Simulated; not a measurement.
# Energy ranking of TiCo structures

All numbers below come from DFT PBE, scalar-relativistic, plane waves, PAW. All cells share a 420 eV cutoff and Γ-centred k meshes spaced at most about 0.3 Å⁻¹ (about 0.25 or finer for metals, 2π included). Spin is collinear in cells that carry moments; the others ran without spin or lost their moments.

The zero of energy is the elements' standard structures at the same level; no fitted shifts are applied.

Temperature and zero-point effects are left out. The comparison covers the computed candidates alone. A magnetic state wasn't ruled out in cells without spin, among them Pm-3m at 13.1 Å³/atom. Another magnetic order may lie lower.

Invented guesses and database cells were relaxed alike, and ends that match in structure, energy and magnetic state were merged. ΔE counts from the first row. Coordination counts all near atoms (those within 1.25 times the shortest distance at each site; a plus sign parts nearer from farther groups). The ends were matched against large subsets of the Crystallography Open Database and the Materials Project, so a missing match doesn't prove that a structure is unreported.

| # | reached from | type and space group | atoms | Å³/atom | coordination | ΔE (meV/atom) | gap on mesh (eV) | moments | in databases | checks |
| --- | --- | --- | --- | --- | --- | --- | --- | --- | --- | --- |
| 1 | a Materials Project cell | caesium chloride, Pm-3m (No. 221) | 2 | 13.3 | Ti 8+6, Co 8+6 | 0 | 0.00 | parallel, 1.0 μB | Materials Project | no imaginary mode at Γ (other wave vectors untested) |
| 2 | CuAu (L1_0) type (P4/mmm), changed on relaxing | caesium chloride, Pm-3m (No. 221) | 2 | 13.1 | Ti 8+6, Co 8+6 | 23 | 0.00 | none | loose match only | - |
| 3 | MnSe type (Fm-3m) | rock salt, Fm-3m (No. 225) | 2 | 14.3 | Ti 6, Co 6 | 482 | 0.00 | none | no match | - |
| 4 | ZnTe type (F-43m) | zinc blende, F-43m (No. 216) | 2 | 18.7 | Ti 4, Co 4 | 1303 | 0.00 | none | no match | - |

The lowest: Space group Pm-3m (No. 221), cubic, a = 2.985 Å. Ti is surrounded by 8 Co at 2.59 Å and 6 Ti at 2.99 Å; around Co lie 8 Ti at 2.59 Å and 6 Co at 2.99 Å. Its energy over the elements is −0.40 eV/atom. A negative formation energy is needed for stability but isn't enough: competing phases decide. Materials Project cells can be hypothetical, and an observed structure of this formula, if there is one, may be missing.

```cif
data_structure
_symmetry_space_group_name_H-M 'P 1'
_symmetry_Int_Tables_number 1
_cell_length_a 2.9852
_cell_length_b 2.9852
_cell_length_c 2.9852
_cell_angle_alpha 90.000
_cell_angle_beta 90.000
_cell_angle_gamma 90.000
_cell_volume 26.60
loop_
_atom_site_label
_atom_site_type_symbol
_atom_site_fract_x
_atom_site_fract_y
_atom_site_fract_z
_atom_site_occupancy
Ti1 Ti 0.00000 0.00000 0.00000 1
Co1 Co 0.50000 0.50000 0.50000 1
```

The second: Space group Pm-3m (No. 221), cubic, a = 2.972 Å. Ti has 8 Co at 2.57 Å and 6 Ti at 2.97 Å; Co is surrounded by 8 Ti at 2.57 Å and 6 Co at 2.97 Å. Counting all near atoms, the first and the second both have Ti 8+6, Co 8+6. The first is the arrangement of the second with parallel moments up to 1.0 μB. Cells relaxed within their symmetry can be saddle points.

```
CELL_PARAMETERS angstrom
2.97186 0.00000 0.00000
0.00000 2.97186 0.00000
0.00000 0.00000 2.97186
ATOMIC_POSITIONS crystal
Ti 0.50000 0.50000 0.50000
Co 0.00000 0.00000 0.00000
```

Some structure types and database cells were kept out of the candidates from the start, so a known form may be missing.

TiCo favours the caesium chloride arrangement, and the energy rises steeply as coordination falls through rock salt to zinc blende. This is expected for an intermetallic of an early and a late transition metal: cohesion comes from delocalised d-d bonding between unlike atoms, which gains from many close Ti-Co contacts, whereas open networks suit directional covalent or ionic bonding. The CuAu-type start relaxed to the same cubic structure, which suggests that no barrier protects a tetragonal form along that path.

The 23 meV/atom between the two caesium chloride entries reflects spin polarisation, with a slight magnetovolume expansion. Relative to TiFe, whose Fermi level lies near a pseudogap, the extra electron of Co enters antibonding d states with a higher density of states, probably enough to trigger a Stoner instability. Ordered stoichiometric TiCo is nevertheless known as a paramagnet. The ferromagnetic ground state is therefore probably an artefact of the semilocal functional, which neglects the spin fluctuations that suppress weak itinerant moments.
